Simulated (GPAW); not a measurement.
A run of GPAW 26.7.0 is set up as follows.

Contents of run.py:

```python
from ase import Atoms
from ase.filters import FrechetCellFilter
from ase.io import write
from ase.optimize import BFGS
from gpaw import GPAW, PW, setup_paths

setup_paths.insert(0, '.')

atoms = Atoms(['Ga', 'P'],
              cell=[[0.0, 2.72525, 2.72525],
                    [2.72525, 0.0, 2.72525],
                    [2.72525, 2.72525, 0.0]],
              scaled_positions=[[0.0, 0.0, 0.0],
                                [0.75, 0.75, 0.75]],
              pbc=True)

calc = GPAW(mode=PW(600),
            xc='PBEsol',
            kpts={'size': (8, 8, 8), 'gamma': True},
            occupations={'name': 'fermi-dirac', 'width': 0.05},
            nbands=11,
            convergence={'density': 1e-05, 'forces': 0.0001},
            maxiter=150,
            txt='gpaw.txt')
atoms.calc = calc
opt = BFGS(FrechetCellFilter(atoms), trajectory='relax.traj', logfile='-')
done = opt.run(fmax=0.02, steps=60)
calc.write('gs.gpw')
write('result.traj', atoms)
print('Converged:', done)
print('Cell:', atoms.cell.cellpar().round(4))
print('Volume:', round(atoms.get_volume(), 4))
print(atoms.get_scaled_positions().round(5))
```

Potentials or basis: PAW data sets generated in the run's folder for this functional, pw.

Run with:

```sh
$ gpaw-setup -f PBEsol Ga P
$ OMP_NUM_THREADS=1 python run.py
```

Q: Estimate the relaxed cell.

A: a = 3.876 Å, b = 3.876 Å, c = 3.876 Å, α = 60.00°, β = 60.00°, γ = 60.00°.

Q: What does it give for the space group after relaxing (to 0.05 Å)?

A: F-43m (No. 216).

Q: Predict the relaxed volume.

A: 20.58 Å³/atom.

Q: What does it give for the band gap on the k mesh?

A: 1.56 eV, indirect (least direct gap 1.67 eV).

Final structure:
```yaml
crystal:
  lattice:
    - [0.00000, 2.74050, 2.74050]
    - [2.74050, 0.00000, 2.74050]
    - [2.74050, 2.74050, 0.00000]
  atoms:
    - { symbol: Ga, position: [0.00000, 0.00000, 0.00000] }
    - { symbol: P, position: [0.75000, 0.75000, 0.75000] }
```

Caveat: the data sets keep Ga 3d, Li 1s and Be 1s frozen, and some such compounds lay over 1.5 % in volume off other programs; the real-space grid changes only in steps as the cell moves. A k mesh can miss the band edges.

The PBEsol cell relaxation behind this (2 atoms in its input) took 31 s on one thread of Arm Neoverse V1. The host was shared with other jobs.
